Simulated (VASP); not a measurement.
**Sn2Pt under changes of volume**

One of the cells (21.994 Å³/atom); the others are scaled copies at fixed shape and fractional positions:

```
Pt Sn
1.0
     0.00000    3.20722    3.20722
     3.20722    0.00000    3.20722
     3.20722    3.20722    0.00000
Pt Sn
1 2
Direct
  0.00000 0.00000 0.00000
  0.75000 0.75000 0.75000
  0.25000 0.25000 0.25000
```

- Program: VASP 6.6.1
- Functional: LDA
- Potentials or basis: VASP PAW LDA potentials, release 64 (Pt, Sn_d)
- Cutoff: 520 eV
- k mesh: 6 × 6 × 6
- Occupations: fermi-dirac, width 0.05 eV
- Spin: no spin polarisation

| volume (Å³/atom) | energy over the lowest point (meV/atom) | pressure (GPa) |
| --- | --- | --- |
| 21.114 | 12.24 | 4.6 |
| 21.554 | 3.10 | 2.1 |
| 21.994 | 0.00 | -0.1 |
| 22.433 | ? | ? |
| 22.873 | 9.70 | -3.8 |

Q: What does the run at 22.433 Å³/atom give?

A: Energy over the lowest point 2.32 meV/atom; pressure -2.0 GPa.

Worked out: A Birch-Murnaghan fit of order 2 (a polynomial in V^(-2/3)) to the other rows has its minimum at 22.02 Å³/atom with B0 = V·E''(V) = 99 GPa. It gives 2.37 meV/atom at 22.433 Å³/atom, against the run's 2.32, and -dE/dV = -1.8 GPa, against -2.0.

Energies are extrapolated to zero smearing.

Time and hardware: 5 timed runs behind this (LDA equation of state; inputs of 3 atoms) needed 28 to 37 s of wall time each (median 33 s), on one MPI rank of Intel Xeon Platinum 8488C (Sapphire Rapids). Launch command: `mpirun -np 1 vasp_std > vasp.out`. The hosts were shared with other jobs, which can slow a run.
